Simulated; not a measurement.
CsI:

```
Cs I
1.0
     0.00000    3.90508    3.90508
     3.90508    0.00000    3.90508
     3.90508    3.90508    0.00000
Cs I
1 1
Direct
  0.00000 0.00000 0.00000
  0.50000 0.50000 0.50000
```

The cell comes from a database or a generator and needn't be the stable form of this composition.

| Item | Value |
| --- | --- |
| Program | unnamed code |
| Task | relaxation of cell and atoms |
| Functional | RPBE |
| Dispersion | D4 |
| Potentials or basis | built-in PAW |
| Cutoff | 420 eV (not typed: the program's choice for these potentials) |
| k mesh | 6 × 6 × 6 |
| Occupations | fermi-dirac, width 0.05 eV |
| Spin | no spin polarisation |

At the start: volume 59.55 Å³/atom.

**Question.** Where does the relaxation end?

**Answer.** It ends after 4 steps and the volume is 61.90 Å³/atom (+4.0 %); space group Fm-3m (No. 225, to 0.05 Å).

Step by step:
```
step  energy change (eV)  largest force (eV/Å)  volume (Å³)
   1              0.0000                0.0000       119.10
   2             -0.0026                0.0000       120.57
   3             -0.0049                0.0000       123.81
   4             -0.0050                0.0000       123.81
```

Final structure:
```
CELL_PARAMETERS angstrom
0.00000 3.95586 3.95586
3.95586 0.00000 3.95586
3.95586 3.95586 0.00000
ATOMIC_POSITIONS crystal
Cs 0.00000 0.00000 0.00000
I 0.50000 0.50000 0.50000
```

Caveat: the plane-wave basis is chosen anew once the cell has moved, so the energies of steps on either side of that aren't comparable; the PAW data sets come from PBE, with cores solved anew for the run's functional, which leaves a small shift of forces and pressure.

Run time: the RPBE+D4 cell relaxation behind this (2 atoms in its input) took 5.3 s (wall time) on 2 threads of Arm Neoverse V2, with a peak memory of 0.4 GiB. The command was `dft run input.yaml --threads 2 --pin off --max-ram 5632MiB --backend cpu --events-out ev --progress --plain --runs-dir out`. The host was shared, so the time is rough. The program was a development build.
